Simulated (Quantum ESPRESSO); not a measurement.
# BiClO (P4/nmm) in Quantum ESPRESSO: notebook

Aim: see how the results for BiClO move with the level of theory and the settings. Levels: PBEsol, LDA. Tasks: band structure.

Everything below comes from runs of Quantum ESPRESSO 7.5. Logs are shortened: lines on timing, memory, paths and dates and some standing lists are left out, and cuts for length are marked.

## Step 1: The crystal as given

It takes space group P4/nmm (No. 129, tetragonal). Conventional cell: a = 3.886 Å, b = 3.886 Å, c = 7.349 Å, α = 90.00°, β = 90.00°, γ = 90.00°. Bi (site symmetry 4mm) has 4 O at 2.31 Å as nearest neighbours. Around Cl (site symmetry 4mm) lie 5 Bi at 3.06 to 3.50 Å and 4 O at 3.24 Å and 4 Cl at 3.50 Å. Around O (site symmetry -4m2) lie 4 Bi at 2.31 Å.

## Step 2: Band structure, PBEsol

pw.in

```
&CONTROL
  calculation = 'scf'
  prefix = 'pwscf'
  outdir = './tmp'
  pseudo_dir = './pseudo'
  tprnfor = .true.
  tstress = .true.
  disk_io = 'low'
/
&SYSTEM
  ibrav = 0
  celldm(1) = 8
  nat = 6
  ntyp = 3
  ecutwfc = 84
  nbnd = 38
  occupations = 'smearing'
  smearing = 'fd'
  degauss = 0.00367493
/
&ELECTRONS
  conv_thr = 1.2d-09
  electron_maxstep = 120
  mixing_beta = 0.5
/
ATOMIC_SPECIES
Bi   208.9804 Bi.upf
Cl    35.4500 Cl.upf
O     15.9990 O.upf
CELL_PARAMETERS alat
  0.9178187193118   0.0000000000000   0.0000000000000
  0.0000000000000   0.9178187193118   0.0000000000000
  0.0000000000000   0.0000000000000   1.7359260396578
ATOMIC_POSITIONS crystal
Bi     0.0000000000    0.5000000000    0.6709600000
Bi     0.5000000000    0.0000000000    0.3290400000
Cl     0.5000000000    0.0000000000    0.8528000000
Cl     0.0000000000    0.5000000000    0.1472000000
O      0.5000000000    0.5000000000    0.5000000000
O      0.0000000000    0.0000000000    0.5000000000
K_POINTS automatic
7 7 4 0 0 0
```

bands.in

```
&CONTROL
  calculation = 'bands'
  prefix = 'pwscf'
  outdir = './tmp'
  pseudo_dir = './pseudo'
  disk_io = 'low'
  verbosity = 'high'
/
&SYSTEM
  ibrav = 0
  celldm(1) = 8
  nat = 6
  ntyp = 3
  ecutwfc = 84
  nbnd = 38
  occupations = 'smearing'
  smearing = 'fd'
  degauss = 0.00367493
/
&ELECTRONS
  conv_thr = 1d-08
  electron_maxstep = 120
  mixing_beta = 0.5
  diago_full_acc = .true.
  startingwfc = 'random'
/
ATOMIC_SPECIES
Bi   208.9804 Bi.upf
Cl    35.4500 Cl.upf
O     15.9990 O.upf
CELL_PARAMETERS alat
  0.9178187193118   0.0000000000000   0.0000000000000
  0.0000000000000   0.9178187193118   0.0000000000000
  0.0000000000000   0.0000000000000   1.7359260396578
ATOMIC_POSITIONS crystal
Bi     0.0000000000    0.5000000000    0.6709600000
Bi     0.5000000000    0.0000000000    0.3290400000
Cl     0.5000000000    0.0000000000    0.8528000000
Cl     0.0000000000    0.5000000000    0.1472000000
O      0.5000000000    0.5000000000    0.5000000000
O      0.0000000000    0.0000000000    0.5000000000
K_POINTS crystal
60
 0.0000000000  0.0000000000  0.0000000000 1
 0.0000000000  0.0833333333  0.0000000000 1
 0.0000000000  0.1666666667  0.0000000000 1
 0.0000000000  0.2500000000  0.0000000000 1
 0.0000000000  0.3333333333  0.0000000000 1
 0.0000000000  0.4166666667  0.0000000000 1
 0.0000000000  0.5000000000  0.0000000000 1
 0.0833333333  0.5000000000  0.0000000000 1
 0.1666666667  0.5000000000  0.0000000000 1
 0.2500000000  0.5000000000  0.0000000000 1
 0.3333333333  0.5000000000  0.0000000000 1
 0.4166666667  0.5000000000  0.0000000000 1
 0.5000000000  0.5000000000  0.0000000000 1
 0.4500000000  0.4500000000  0.0000000000 1
 0.4000000000  0.4000000000  0.0000000000 1
 0.3500000000  0.3500000000  0.0000000000 1
 0.3000000000  0.3000000000  0.0000000000 1
 0.2500000000  0.2500000000  0.0000000000 1
 0.2000000000  0.2000000000  0.0000000000 1
 0.1500000000  0.1500000000  0.0000000000 1
 0.1000000000  0.1000000000  0.0000000000 1
 0.0500000000  0.0500000000  0.0000000000 1
 0.0000000000  0.0000000000  0.0000000000 1
 0.0000000000  0.0000000000  0.1666666667 1
 0.0000000000  0.0000000000  0.3333333333 1
 0.0000000000  0.0000000000  0.5000000000 1
 0.0000000000  0.0714285714  0.5000000000 1
 0.0000000000  0.1428571429  0.5000000000 1
 0.0000000000  0.2142857143  0.5000000000 1
 0.0000000000  0.2857142857  0.5000000000 1
 0.0000000000  0.3571428571  0.5000000000 1
 0.0000000000  0.4285714286  0.5000000000 1
 0.0000000000  0.5000000000  0.5000000000 1
 0.0714285714  0.5000000000  0.5000000000 1
 0.1428571429  0.5000000000  0.5000000000 1
 0.2142857143  0.5000000000  0.5000000000 1
 0.2857142857  0.5000000000  0.5000000000 1
 0.3571428571  0.5000000000  0.5000000000 1
 0.4285714286  0.5000000000  0.5000000000 1
 0.5000000000  0.5000000000  0.5000000000 1
 0.4545454545  0.4545454545  0.5000000000 1
 0.4090909091  0.4090909091  0.5000000000 1
 0.3636363636  0.3636363636  0.5000000000 1
 0.3181818182  0.3181818182  0.5000000000 1
 0.2727272727  0.2727272727  0.5000000000 1
 0.2272727273  0.2272727273  0.5000000000 1
 0.1818181818  0.1818181818  0.5000000000 1
 0.1363636364  0.1363636364  0.5000000000 1
 0.0909090909  0.0909090909  0.5000000000 1
 0.0454545455  0.0454545455  0.5000000000 1
 0.0000000000  0.0000000000  0.5000000000 1
 0.0000000000  0.5000000000  0.0000000000 1
 0.0000000000  0.5000000000  0.1250000000 1
 0.0000000000  0.5000000000  0.2500000000 1
 0.0000000000  0.5000000000  0.3750000000 1
 0.0000000000  0.5000000000  0.5000000000 1
 0.5000000000  0.5000000000  0.0000000000 1
 0.5000000000  0.5000000000  0.1666666667 1
 0.5000000000  0.5000000000  0.3333333333 1
 0.5000000000  0.5000000000  0.5000000000 1
```

Potentials or basis: PseudoDojo 0.4.1 SR PBEsol standard.

Command:

```
> OMP_NUM_THREADS=1 mpirun -n 2 pw.x -nk 2 -in pw.in > pw.out
> OMP_NUM_THREADS=1 mpirun -n 2 pw.x -nk 2 -in bands.in > bands.out
```

pw.out:

```text
This program is part of the open-source Quantum ESPRESSO suite
     for quantum simulation of materials; please cite
         "P. Giannozzi et al., J. Phys.:Condens. Matter 21 395502 (2009);
         "P. Giannozzi et al., J. Phys.:Condens. Matter 29 465901 (2017);
         "P. Giannozzi et al., J. Chem. Phys. 152 154105 (2020);
     in publications or presentations arising from this work. More details at

     Message from routine setup:
     using ibrav=0 with symmetry is DISCOURAGED, use correct ibrav instead

     K-points division:     npool     =       2
     Subspace diagonalization in iterative solution of the eigenvalue problem:
     a serial algorithm will be used

     G-vector sticks info
     --------------------
     sticks:   dense  smooth     PW     G-vecs:    dense   smooth      PW
     Sum        1449    1449    405                77849    77849   11663

     Using Slab Decomposition

     bravais-lattice index     =            0
     lattice parameter (alat)  =       8.0000  a.u.
     unit-cell volume          =     748.7124 (a.u.)^3
     number of atoms/cell      =            6
     number of atomic types    =            3
     number of electrons       =        56.00
     number of Kohn-Sham states=           38
     kinetic-energy cutoff     =      84.0000  Ry
     charge density cutoff     =     336.0000  Ry
     scf convergence threshold =      1.2E-09
     mixing beta               =       0.5000
     number of iterations used =            8  plain     mixing
     Exchange-correlation= PBESOL
                           (   1   4  10   8   0   0   0)

     celldm(1)=   8.000000  celldm(2)=   0.000000  celldm(3)=   0.000000
     celldm(4)=   0.000000  celldm(5)=   0.000000  celldm(6)=   0.000000

     crystal axes: (cart. coord. in units of alat)
               a(1) = (   0.917819   0.000000   0.000000 )
               a(2) = (   0.000000   0.917819   0.000000 )
               a(3) = (   0.000000   0.000000   1.735926 )

     reciprocal axes: (cart. coord. in units 2 pi/alat)
               b(1) = (  1.089540  0.000000  0.000000 )
               b(2) = (  0.000000  1.089540  0.000000 )
               b(3) = (  0.000000  0.000000  0.576061 )

     PseudoPot. # 1 for Bi read from file:
     Bi.upf
     Pseudo is Norm-conserving + core correction, Zval = 15.0
     Generated using ONCVPSP code by D. R. Hamann
     Using radial grid of 1472 points,  6 beta functions with:
                l(1) =   0
                l(2) =   0
                l(3) =   1
                l(4) =   1
                l(5) =   2
                l(6) =   2

     PseudoPot. # 2 for Cl read from file:
     Cl.upf
     Pseudo is Norm-conserving + core correction, Zval =  7.0
     Generated using ONCVPSP code by D. R. Hamann
     Using radial grid of 1028 points,  6 beta functions with:
                l(1) =   0
                l(2) =   0
                l(3) =   1
                l(4) =   1
                l(5) =   2
                l(6) =   2

     PseudoPot. # 3 for O  read from file:
     O.upf
     Pseudo is Norm-conserving + core correction, Zval =  6.0
     Generated using ONCVPSP code by D. R. Hamann
     Using radial grid of  936 points,  5 beta functions with:
                l(1) =   0
                l(2) =   0
                l(3) =   1
                l(4) =   1
                l(5) =   2

     atomic species   valence    mass     pseudopotential
     Bi               15.00   208.98040     Bi( 1.00)
     Cl                7.00    35.45000     Cl( 1.00)
     O                 6.00    15.99900     O ( 1.00)

     16 Sym. Ops., with inversion, found ( 8 have fractional translation)

   Cartesian axes

     site n.     atom                  positions (alat units)
         1        Bi     tau(   1) = (   0.0000000   0.4589094   1.1647369  )
         2        Bi     tau(   2) = (   0.4589094   0.0000000   0.5711891  )
         3        Cl     tau(   3) = (   0.4589094   0.0000000   1.4803977  )
         4        Cl     tau(   4) = (   0.0000000   0.4589094   0.2555283  )
         5        O      tau(   5) = (   0.4589094   0.4589094   0.8679630  )
         6        O      tau(   6) = (   0.0000000   0.0000000   0.8679630  )

     number of k points=    30  Fermi-Dirac smearing, width (Ry)=  0.0037
                       cart. coord. in units 2pi/alat
        k(    1) = (   0.0000000   0.0000000   0.0000000), wk =   0.0102041
        k(    2) = (   0.0000000   0.0000000   0.1440154), wk =   0.0204082
        k(    3) = (   0.0000000   0.0000000  -0.2880307), wk =   0.0102041
        k(    4) = (   0.0000000   0.1556485   0.0000000), wk =   0.0408163
        k(    5) = (   0.0000000   0.1556485   0.1440154), wk =   0.0816327
        k(    6) = (   0.0000000   0.1556485  -0.2880307), wk =   0.0408163
[... 22 lines left out ...]
        k(   29) = (   0.4669456   0.4669456   0.1440154), wk =   0.0816327
        k(   30) = (   0.4669456   0.4669456  -0.2880307), wk =   0.0408163

     Dense  grid:    77849 G-vectors     FFT dimensions: (  48,  48,  81)

     Initial potential from superposition of free atoms

     starting charge      55.9984, renormalised to      56.0000
     Starting wfcs are   34 randomized atomic wfcs +    4 random wfcs

     Self-consistent Calculation

     iteration #  1     ecut=    84.00 Ry     beta= 0.50
     Davidson diagonalization with overlap
     ethr =  1.00E-02,  avg # of iterations =  7.4

     total energy              =    -458.86749417 Ry
     estimated scf accuracy    <       1.19615936 Ry

     iteration #  2     ecut=    84.00 Ry     beta= 0.50
     Davidson diagonalization with overlap
     ethr =  2.14E-03,  avg # of iterations =  2.1
[... 64 lines left out ...]
     total energy              =    -459.32927874 Ry
     estimated scf accuracy    <          2.1E-09 Ry

     iteration # 12     ecut=    84.00 Ry     beta= 0.50
     Davidson diagonalization with overlap
     ethr =  3.67E-12,  avg # of iterations =  2.0

     End of self-consistent calculation

          k = 0.0000 0.0000 0.0000 (  9725 PWs)   bands (ev):

   -13.8980 -13.6949 -13.6949 -13.6841 -13.6838 -13.6484 -13.6231 -13.6195
   -13.6195 -13.5946 -10.4644  -7.7816  -5.8082  -5.4857  -1.4349   1.1543
     3.3604   3.3604   5.9048   6.2435   6.3754   6.3754   6.4482   6.4482
     6.8528   6.8528   6.9150   7.1373  10.9307  11.6364  13.1914  13.1914
    15.0592  15.1044  15.1044  17.0365  17.1751  18.1489

          k = 0.0000 0.0000 0.1440 (  9745 PWs)   bands (ev):
[... 225 lines left out ...]
   -13.8930 -13.8846 -13.6662 -13.6632 -13.6212 -13.6202 -13.6195 -13.6191
   -13.6101 -13.6062  -8.7393  -8.5817  -5.1931  -5.1535  -1.9458  -1.7831
     3.1941   3.3414   4.7071   5.3602   5.5635   5.8277   6.0250   6.1257
     6.6557   6.7516   7.1145   7.2398  12.0102  12.4895  13.7590  14.0560
    14.4066  14.5153  18.1071  18.4314  18.9713  19.0496

     the Fermi energy is     9.1993 ev

!    total energy              =    -459.32927874 Ry
     estimated scf accuracy    <          2.1E-10 Ry
     smearing contrib. (-TS)   =      -0.00000000 Ry
     internal energy E=F+TS    =    -459.32927874 Ry

     The total energy is F=E-TS. E is the sum of the following terms:
     one-electron contribution =    -166.04504736 Ry
     hartree contribution      =     118.11046155 Ry
     xc contribution           =    -120.27440722 Ry
     ewald contribution        =    -291.12028571 Ry

     convergence has been achieved in  12 iterations

     Forces acting on atoms (cartesian axes, Ry/au):

     atom    1 type  1   force =     0.00000000    0.00000000    0.00740232
     atom    2 type  1   force =     0.00000000    0.00000000   -0.00740232
     atom    3 type  2   force =     0.00000000    0.00000000   -0.00270847
     atom    4 type  2   force =     0.00000000    0.00000000    0.00270847
     atom    5 type  3   force =     0.00000000    0.00000000    0.00000000
     atom    6 type  3   force =     0.00000000    0.00000000    0.00000000

     Total force =     0.011147     Total SCF correction =     0.000033

     Computing stress (Cartesian axis) and pressure

          total   stress  (Ry/bohr**3)                   (kbar)     P=        2.45
   0.00001425   0.00000000   0.00000000            2.10        0.00        0.00
   0.00000000   0.00001425   0.00000000            0.00        2.10        0.00
   0.00000000   0.00000000   0.00002147            0.00        0.00        3.16

=------------------------------------------------------------------------------=
   JOB DONE.
=------------------------------------------------------------------------------=
```

Wall time 5.4 min (2 MPI ranks of Arm Neoverse V2, shared host); peak memory 0.54 GiB.

Results:

```yaml
Free_energy: -6249.4932 eV
Pressure: 0.2 GPa
Largest_force: 0.190 eV/Å
Band_gap_on_the_k_mesh: 2.51 eV, indirect (least direct gap 2.90 eV)
Band_gap_along_the_path: 2.51 eV, indirect (least direct gap 2.90 eV)
```

Forces in eV/Å, atoms in the order of the input:
```
Bi   0.000  0.000  0.190
Bi   0.000  0.000 -0.190
Cl   0.000  0.000 -0.070
Cl   0.000  0.000  0.070
O    0.000  0.000  0.000
O    0.000  0.000  0.000
```

Levels at the corners of the path, in eV from the valence-band top:
```csv
point,band 24,band 25,band 26,band 27,band 28,band 29,band 30,band 31,band 32,band 33
Γ,-1.47,-1.06,-1.06,-1.00,-0.78,3.01,3.72,5.27,5.27,7.14
X,-1.05,-0.93,-0.93,-0.09,-0.09,4.52,4.52,5.16,5.16,5.82
M,-0.95,-0.72,-0.72,-0.65,-0.65,4.03,4.03,5.76,5.76,6.68
Γ,-1.47,-1.06,-1.06,-1.00,-0.78,3.01,3.72,5.27,5.27,7.14
Z,-1.28,-0.80,-0.80,-0.40,-0.39,2.51,2.89,5.29,5.29,7.03
R,-1.07,-0.71,-0.71,-0.08,-0.08,4.32,4.32,5.24,5.24,5.54
A,-1.82,-1.43,-1.43,-0.65,-0.65,4.44,4.44,6.00,6.00,6.52
Z,-1.28,-0.80,-0.80,-0.40,-0.39,2.51,2.89,5.29,5.29,7.03
X,-1.05,-0.93,-0.93,-0.09,-0.09,4.52,4.52,5.16,5.16,5.82
R,-1.07,-0.71,-0.71,-0.08,-0.08,4.32,4.32,5.24,5.24,5.54
M,-0.95,-0.72,-0.72,-0.65,-0.65,4.03,4.03,5.76,5.76,6.68
A,-1.82,-1.43,-1.43,-0.65,-0.65,4.44,4.44,6.00,6.00,6.52
```

Caveat: some levels on the path didn't converge; spin-orbit coupling is left out, which as a rule narrows the gap of such compounds by several tenths of an eV.

## Step 3: Band structure, LDA

pw.in is that of step 2.

bands.in is that of step 2.

Potentials or basis: PseudoDojo 0.4.1 SR LDA standard.

Command:

```
> OMP_NUM_THREADS=1 mpirun -n 2 pw.x -nk 2 -in pw.in > pw.out
> OMP_NUM_THREADS=1 mpirun -n 2 pw.x -nk 2 -in bands.in > bands.out
```

Run time: 5.5 min. Hardware: 2 MPI ranks of Arm Neoverse V2, shared host; peak memory 0.54 GiB.

It converged, with:

| Property | Result |
| --- | --- |
| Free energy | -6252.6776 eV |
| Pressure | -2.8 GPa |
| Largest force | 0.112 eV/Å |
| Band gap on the k mesh | 2.49 eV, indirect (least direct gap 2.85 eV) |
| Band gap along the path | 2.49 eV, indirect (least direct gap 2.85 eV) |

Forces on the atoms (eV/Å):
```
Bi   0.000  0.000 -0.032
Bi   0.000  0.000  0.032
Cl   0.000  0.000 -0.112
Cl   0.000  0.000  0.112
O    0.000  0.000  0.000
O    0.000  0.000  0.000
```

Stress tensor (GPa, compression positive):
```
-2.91  0.00  0.00
 0.00 -2.91  0.00
 0.00  0.00 -2.50
```

Levels at the corners of the path, in eV from the valence-band top:
```
point  band 25  band 26  band 27  band 28  band 29  band 30  band 31  band 32
    Γ    -1.04    -1.04    -0.99    -0.79     2.98     3.66     5.21     5.21
    X    -0.90    -0.90    -0.09    -0.09     4.48     4.48     5.09     5.09
    M    -0.70    -0.70    -0.66    -0.66     4.01     4.01     5.69     5.69
    Γ    -1.04    -1.04    -0.99    -0.79     2.98     3.66     5.21     5.21
    Z    -0.76    -0.76    -0.40    -0.36     2.49     2.82     5.22     5.22
    R    -0.70    -0.70    -0.08    -0.08     4.28     4.28     5.18     5.18
    A    -1.39    -1.39    -0.66    -0.66     4.42     4.42     5.92     5.92
    Z    -0.76    -0.76    -0.40    -0.36     2.49     2.82     5.22     5.22
    X    -0.90    -0.90    -0.09    -0.09     4.48     4.48     5.09     5.09
    R    -0.70    -0.70    -0.08    -0.08     4.28     4.28     5.18     5.18
    M    -0.70    -0.70    -0.66    -0.66     4.01     4.01     5.69     5.69
    A    -1.39    -1.39    -0.66    -0.66     4.42     4.42     5.92     5.92
```

Caveat: spin-orbit coupling is left out, which as a rule narrows the gap of such compounds by several tenths of an eV. As with any semilocal functional, this LDA gap is likely too small.

## Step 4: For comparison

An earlier run on the cell as given: functional PBEsol; potentials or basis PseudoDojo 0.4.1 SR PBEsol standard; cutoff 1143 eV; density cutoff 4572 eV; k mesh 7 × 7 × 4; occupations fermi-dirac, width 0.05 eV; no spin polarisation.

- Pressure: 0.2 GPa
- Largest force: 0.190 eV/Å
- Band gap on the k mesh: 2.51 eV, indirect (least direct gap 2.90 eV)

## Step 5: Summary

| task | level | potentials or basis | form of the LDA correlation | gap on the mesh (eV) | pressure (GPa) | largest force (eV/Å) |
| --- | --- | --- | --- | --- | --- | --- |
| band structure | PBEsol | PseudoDojo 0.4.1 SR PBEsol standard | - | 2.51 | 0.2 | 0.19 |
| band structure | LDA | PseudoDojo 0.4.1 SR LDA standard | PW92 | 2.49 | -2.8 | 0.11 |
| single point | PBEsol | PseudoDojo 0.4.1 SR PBEsol standard | - | 2.51 | 0.2 | 0.19 |

Alike in all rows: no spin polarisation; cell as given; k mesh 7 × 7 × 4; cutoff (eV) 1143; smearing fermi-dirac 0.05 eV.

Caveats: spin-orbit coupling is left out, which as a rule narrows the gap of such compounds by several tenths of an eV; some levels on the path didn't converge (some runs); an odd mesh through Γ misses points on the zone boundary, where band edges often lie (some runs).

Total energies depend on the potentials used, so only differences within one code and one set of settings carry meaning.
